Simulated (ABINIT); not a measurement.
Input of an ABINIT 10.8.3 (patched build) run:

File run.abi:

```
# Pseudopotentials
pp_dirpath "./"
pseudos "Se.upf, Ti.upf"

# Structure
acell 3*1.0 Angstrom
rprim
     3.5590000000     0.0000000000     0.0000000000
    -1.7795000000     3.0821844121     0.0000000000
     0.0000000000     0.0000000000     6.2200000000
ntypat 2
znucl 34 22
natom 4
typat 1 1 2 2
xred
     0.6666666667     0.3333333333     0.7500000000
     0.3333333333     0.6666666667     0.2500000000
     0.0000000000     0.0000000000     0.5000000000
     0.0000000000     0.0000000000     0.0000000000

# Plane-wave basis
ecut 1088.455450 eV

# k points
kptopt 1
ngkpt 7 7 4
nshiftk 1
shiftk 0.0 0.0 0.0

# Exchange and correlation
ixc 11

# Bands and occupations
nband 34
occopt 3
tsmear 0.05 eV

# SCF cycle
nstep 100
tolvrs 1.0e-10

# Output
iomode 3
prtwf 0
prtden 0
prteig 0
prtebands 0
enunit 1
prtvol 2
```

Potentials or basis: PseudoDojo NC SR PBE v0.4.1 standard.

Run with:

```bash
$ mpirun --bind-to none -np 4 abinit run.abi > log 2>&1
```

(1) What does it give for the pressure?

(2) Predict the band gap on the k mesh.

Answers

(1) 4.3 GPa.

(2) none (metal or under the smearing width).

Timing: the PBE single point behind this (4 atoms in its input) needed 92 s on 4 MPI ranks of Arm Neoverse V2. The host was shared with other jobs.
